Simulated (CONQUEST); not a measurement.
# RbH under changes of volume

One of the cells (27.503 Å³/atom); the others are scaled copies at fixed shape and fractional positions:

```
CELL_PARAMETERS angstrom
4.26880 0.00000 0.00000
0.00000 4.26880 0.00000
0.00000 0.00000 6.03700
ATOMIC_POSITIONS crystal
Rb 0.00000 0.00000 0.00000
Rb 0.50000 0.50000 0.50000
H 0.00000 0.00000 0.50000
H 0.50000 0.50000 0.00000
```

| Item | Value |
| --- | --- |
| Program | CONQUEST 1.3 |
| Functional | PBEsol |
| Potentials or basis | PseudoDojo NC PBEsol, DZP, grid of 40 × 40 × 60 points |
| k mesh | 6 × 6 × 5 |
| Occupations | fermi-dirac, width 0.05 eV |
| Spin | no spin polarisation |

```csv
volume (Å³/atom),energy over the lowest point (meV/atom),pressure (GPa)
25.852,?,?
26.402,0.00,0.0
26.953,0.25,-0.2
27.503,1.10,-0.3
28.053,2.49,-0.5
28.603,4.59,-0.7
29.153,7.22,-0.8
```

Task: What does the run at 25.852 Å³/atom give?

Result: Energy over the lowest point 0.36 meV/atom; pressure 0.2 GPa.

Worked out: A Birch-Murnaghan fit of order 3 (a polynomial in V^(-2/3)) to the other rows has its minimum at 26.44 Å³/atom with B0 = V·E''(V) = 7.8 GPa (rough, since the energies scatter). It gives 0.31 meV/atom at 25.852 Å³/atom, against the run's 0.36, and -dE/dV = 0.2 GPa, against 0.2.

Energies are extrapolated to zero smearing.

Caveats: the basis of atomic orbitals isn't converged, which shifts pressures, moduli and gaps.

Time and hardware: 7 timed runs behind this (PBEsol equation of state) took 66 to 74 s of wall time each (median 70 s), on one thread of Intel Xeon Platinum 8375C (Ice Lake). Launch command: `OMP_NUM_THREADS=1 Conquest`. The hosts were shared, so the times are rough.
